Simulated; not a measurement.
VO2:

```
CELL_PARAMETERS angstrom
2.51207 -1.53360 0.00000
2.51207 1.53360 0.00000
-1.55291 0.00000 4.80323
ATOMIC_POSITIONS crystal
V 0.00000 0.00000 0.00000
O 0.26167 0.26167 0.79892
O 0.73833 0.73833 0.20108
```

The cell comes from a database or a generator and needn't be the stable form of this composition.

```yaml
Program: an electronic-structure code
Task: relaxation of cell and atoms
Functional: revPBE
Dispersion: D4
Potentials_or_basis: built-in PAW
Cutoff: "420 eV (not typed: the program's choice for these potentials)"
k_mesh: 10 × 10 × 6
Occupations: fermi-dirac, width 0.05 eV
Spin: collinear spin, ferromagnetic start
Starting_moments: "[2.0, 0.0, 0.0] μB"
```

At the start: volume 12.34 Å³/atom.

**Question.** Where does the relaxation end?

**Answer.** It ends after 14 steps and the volume is 10.66 Å³/atom (-13.6 %); space group R-3m (No. 166, to 0.05 Å); moment 1.00 μB per cell.

Step by step:
| step | energy change (eV) | largest force (eV/Å) | volume (Å³) |
| --- | --- | --- | --- |
| 1 | 0.0000 | 0.4636 | 37.01 |
| 2 | -0.0986 | 0.3628 | 33.95 |
| 3 | -0.1461 | 0.3331 | 30.99 |
| 4 | -0.1486 | 0.4815 | 32.17 |
| 5 | -0.1598 | 0.0978 | 32.29 |
| 6 | -0.1614 | 0.0110 | 32.24 |
| 7 | -0.1613 | 0.0052 | 32.32 |
| 8 | -0.1611 | 0.0014 | 32.40 |
| 9 | -0.1519 | 0.0022 | 32.40 |
| 10 | -0.1539 | 0.0038 | 32.11 |
| 11 | -0.1543 | 0.0005 | 32.04 |
| 12 | -0.1528 | 0.0005 | 32.04 |
| 13 | -0.1531 | 0.0001 | 31.98 |
| 14 | -0.1529 | 0.0001 | 31.98 |

Final structure:
```yaml
crystal:
  lattice:
    - [2.48787, -1.43652, -0.03204]
    - [2.48787, 1.43652, -0.03204]
    - [-1.59922, 0.00000, 4.49422]
  atoms:
    - { symbol: V, position: [0.00000, 0.00000, 0.00000] }
    - { symbol: O, position: [0.25937, 0.25937, 0.77789] }
    - { symbol: O, position: [0.74063, 0.74063, 0.22211] }
```

Caveat: the plane-wave basis is chosen anew once the cell has moved, so the energies of steps on either side of that aren't comparable; the pressure holds a Pulay correction of +0.7 GPa for the finite cutoff; the PAW data sets come from PBE, with cores solved anew for the run's functional, which leaves a small shift of forces and pressure.

Run time: the revPBE+D4 cell relaxation behind this (3 atoms in its input) took 78 s on 2 threads of Arm Neoverse V2, with a peak memory of 0.46 GiB. Command: `dft run input.yaml --threads 2 --pin off --max-ram 5120MiB --backend cpu --events-out ev --progress --plain --runs-dir out`. The host was shared with other jobs. The program was a development build.
